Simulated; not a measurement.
SrNbO3:

```
Nb Sr O
1.0
     4.06969    0.00000    0.00000
     0.00000    4.06969    0.00000
     0.00000    0.00000    4.06969
Nb Sr O
1 1 3
Direct
  0.00000 0.00000 0.00000
  0.50000 0.50000 0.50000
  0.50000 0.00000 0.00000
  0.00000 0.00000 0.50000
  0.00000 0.50000 0.00000
```

The cell comes from a database or a generator and needn't be the stable form of this composition.

Base run:

```yaml
Program: an electronic-structure code
Functional: PBEsol
Potentials_or_basis: built-in PAW
Cutoff: 420 eV
Density_cutoff: 1680 eV
k_mesh: 7 × 7 × 7
Occupations: fermi-dirac, width 0.05 eV
Spin: no spin polarisation
Hubbard_terms: Nb d U = 3 eV
```

Its results: band gap on the k mesh none (metal or under the smearing width); pressure -6.0 GPa.

The run is repeated on the same cell with these changes: hubbard terms from Nb d U = 3 eV to Nb d U = 5 eV. What comes out?

Band gap on the k mesh none (metal or under the smearing width); pressure -5.4 GPa.

Caveats: an odd number of electrons without spin polarisation forces a metal; a magnetic or distorted state may lie lower; U without spin polarisation on a metal has little footing; the PAW data sets come from PBE, with cores solved anew for the run's functional, which leaves a small shift of forces and pressure.

Not every run made on this cell is shown here.

Time and hardware: of two timed runs behind this (inputs of 5 atoms), the shorter took 13 s of wall time and the longer 14 s, on 2 threads of Intel Xeon at 2.5 GHz (Skylake/Cascade Lake). Launch command: `dft run input.yaml --threads 2 --pin off --max-ram 5632MiB --backend cpu --events-out ev --progress --plain --runs-dir out`. The hosts were shared with other jobs. The program was a development build.
